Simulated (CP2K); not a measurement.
Crystal: BaC2.

```
Ba C
1.0
     4.78754    0.00000    0.00000
     0.73076    4.73144    0.00000
    -2.75915   -2.36572    3.11625
Ba C
1 2
Direct
  0.00000 0.00000 0.00000
  0.41299 0.41299 0.00000
  0.58701 0.58701 0.00000
```

The cell comes from a database or a generator and needn't be the stable form of this composition.

Base run:

- Program: CP2K 2026.2
- Functional: SCAN
- Potentials or basis: POTENTIAL_UZH Ba GTH-PBE-q10, C GTH-PBE-q4; TZVP-MOLOPT-PBE-GTH basis
- Density cutoff: 9184 eV
- k mesh: 9 × 9 × 9
- Occupations: fermi-dirac, width 0.05 eV
- Spin: no spin polarisation

Its results: band gap on the k mesh 1.96 eV, indirect (least direct gap 2.68 eV); pressure -0.9 GPa; largest force 0.383 eV/Å.

**Question.** After a change of settings the same cell gave: band gap on the k mesh 1.42 eV, indirect (least direct gap 2.20 eV); pressure -2.3 GPa; largest force 0.481 eV/Å. Which change was it?
A. functional from SCAN to PBEsol
B. functional from SCAN to LDA
C. functional from SCAN to PBEsol; density cutoff from 9184 eV to 6123 eV; cutoff of the grids from 675 Ry to 450 Ry

**Answer.** B.

SCAN gives the wider gap, since meta-GGAs in the generalised Kohn-Sham scheme recover part of the derivative discontinuity.

Caveats: the potentials were made for another functional, which shifts forces and pressure; spin-orbit coupling is left out, which moves the levels of the heavy elements; an odd mesh through Γ misses points on the zone boundary, where band edges often lie; the basis of atomic orbitals isn't converged, which shifts pressures, moduli and gaps.

Wall-clock times with 3 atoms in the input: PBEsol single point (2 runs), 1.7 to 1.9 min each; LDA single point, 1.8 min; SCAN single point, 4.4 min. They ran on one thread of Arm Neoverse V1. Launch command: `OMP_NUM_THREADS=1 cp2k.psmp -i bac2_scf.inp -o bac2_scf.out`. This isn't a like-for-like benchmark. The hosts were shared with other jobs.
